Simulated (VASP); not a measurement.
Set up this calculation in VASP 6.6.1, as the native input.

```
Task                   : single point
Functional             : PBEsol
Potentials or basis    : VASP PAW PBE potentials, release 64 (Pt, Se, Te)
Cutoff                 : 520 eV
k mesh                 : 6 × 6 × 4
Occupations            : gaussian, width 0.05 eV
Spin                   : collinear spin, random start
Starting moments       : [0.13, 0.0, 0.0] μB
Hubbard terms          : Pt d U = 6 eV
Further INCAR settings : ALGO = Fast; EDIFF = 1e-07
```

The structure of TePtSe lies in POSCAR:

```
TePtSe
1.0
    3.9076679000      0.0000000000      0.0000000000
   -1.9538339500      3.3841396700      0.0000000000
    0.0000000000      0.0000000000      5.3424151500
Pt Se Te
1 1 1
Direct
    0.3333333333      0.6666666667      0.9924856600
    0.6666666667      0.3333333333      0.7548986700
    0.0000000000      0.0000000000      0.2526146700
```

The cell comes from a database or a generator and needn't be the stable form of this composition.

These files were run (other wordings do the same):

INCAR

```
SYSTEM = TePtSe
PREC = Accurate
ENCUT = 520
EDIFF = 1E-7
ISMEAR = 0
SIGMA = 0.05
LREAL = .FALSE.
LASPH = .TRUE.
NELM = 100
ALGO = Fast
ISIF = 2
LWAVE = .FALSE.
LCHARG = .TRUE.
ISPIN = 2
MAGMOM = 0.13 0 0
LORBIT = 11
LMAXMIX = 4
LDAU = .TRUE.
LDAUTYPE = 2
LDAUL = 2 -1 -1
LDAUU = 6 0 0
LDAUJ = 0 0 0
LDAUPRINT = 1
GGA = PS
LELF = .TRUE.
LVHAR = .TRUE.
```

KPOINTS

```
Automatic mesh
0
G
  6 6 4
  0 0 0
```

Potentials or basis: VASP PAW PBE potentials, release 64 (Pt, Se, Te).

The run is started by

```console
$ cat potpaw_PBE.64/Pt/POTCAR potpaw_PBE.64/Se/POTCAR potpaw_PBE.64/Te/POTCAR > POTCAR
$ mpirun -np 1 vasp_std > vasp.out
```

Results of the run:

- Pressure: -5.6 GPa
- Largest force: 0.294 eV/Å
- Band gap on the k mesh: none (metal or under the smearing width)
- Net moment: 0.00 μB per cell
- Valence electrons inside the program's atomic spheres: Pt 9.79; Se 3.71; Te 3.29

Caveat: the PAW data sets were made with another functional, which shifts forces and pressure a little.

Wall time 38 s on 1 thread of AMD EPYC 9R45 96-Core Processor (Zen 5), on a shared host, peak memory 0.21 GiB.
